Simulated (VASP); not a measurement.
BiBrO:

```
Bi Br O
1.0
     3.91600    0.00000    0.00000
     0.00000    3.91600    0.00000
     0.00000    0.00000    8.07700
Bi Br O
2 2 2
Cartesian
  1.9580 0.0000 6.8331
  0.0000 1.9580 1.2439
  1.9580 0.0000 2.8027
  0.0000 1.9580 5.2743
  1.9580 1.9580 0.0000
  0.0000 0.0000 0.0000
```

Base run:

* Program: VASP 6.6.1
* Functional: r2SCAN
* Potentials or basis: VASP PAW PBE potentials, release 64 (Bi_d, Br, O)
* Cutoff: 520 eV
* k mesh: 8 × 8 × 4
* Occupations: gaussian, width 0.02 eV
* Spin: no spin polarisation

Its results: band gap on the k mesh 2.55 eV, indirect (least direct gap 2.76 eV).

Q: The run is repeated on the same cell with these changes: functional from r2SCAN to PBEsol. What comes out?

A: Band gap on the k mesh 2.08 eV, indirect (least direct gap 2.27 eV).

r2SCAN gives the wider gap, since meta-GGAs in the generalised Kohn-Sham scheme recover part of the derivative discontinuity.

Caveats: spin-orbit coupling is left out, which as a rule narrows the gap of such compounds by several tenths of an eV.

Wall times with 6 atoms in the input: PBEsol band structure, 3.9 min; r2SCAN band structure, 12 min. They ran on 2 MPI ranks of Intel Xeon Platinum 8488C (Sapphire Rapids). Launch command: `mpirun -np 2 vasp_std > vasp.out`. The times give a sense of scale, and aren't a controlled comparison. The hosts were shared, so the times are rough.
